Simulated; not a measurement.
LuBi2ClO4:

```xyz
8
Lattice="3.8232 0.0000 0.0000 0.0000 3.8232 0.0000 0.0000 0.0000 8.8560" Properties=species:S:1:pos:R:3 pbc="T T T"
Bi    1.9116    1.9116    2.4859
Bi    1.9116    1.9116    6.3701
Lu    0.0000    0.0000    0.0000
Cl    0.0000    0.0000    4.4280
O     0.0000    1.9116    1.3461
O     1.9116    0.0000    1.3461
O     0.0000    1.9116    7.5099
O     1.9116    0.0000    7.5099
```

Base run:

```yaml
Program: an electronic-structure code
Functional: r2SCAN
Potentials_or_basis: built-in PAW
Cutoff: "500 eV (not typed: the program's choice for these potentials)"
k_mesh: 7 × 7 × 3
Occupations: fermi-dirac, width 0.05 eV
Spin: no spin polarisation
```

Its results: band gap on the k mesh 1.86 eV, indirect (least direct gap 2.02 eV); pressure 0.1 GPa; largest force 0.440 eV/Å.

**Question.** The run is repeated on the same cell with these changes: functional from r2SCAN to LDA; cutoff from 500 eV (not typed: the program's choice for these potentials) to 420 eV (not typed: the program's choice for these potentials). What comes out?

**Answer.** Band gap on the k mesh 1.25 eV, indirect (least direct gap 1.48 eV); pressure -4.8 GPa; largest force 0.473 eV/Å.

r2SCAN gives the wider gap, since meta-GGAs in the generalised Kohn-Sham scheme recover part of the derivative discontinuity.

Caveats: the k mesh misses the band edges, so the gap on the mesh is wider than the one along the path; spin-orbit coupling is left out, which as a rule narrows the gap of such compounds by several tenths of an eV; the PAW data sets come from PBE, with cores solved anew for the run's functional, which leaves a small shift of forces and pressure.

Wall times with 8 atoms in the input: LDA band structure, 21 s; r2SCAN band structure, 26 s. They ran on 4 threads of Intel Xeon at 2.5 GHz (Skylake/Cascade Lake). Launch command: `dft run input.yaml --threads 4 --pin off --max-ram 11264MiB --backend cpu --events-out ev --progress --plain --runs-dir out`. Each time covers all that its run computed. The hosts were shared, and the program was a development build.
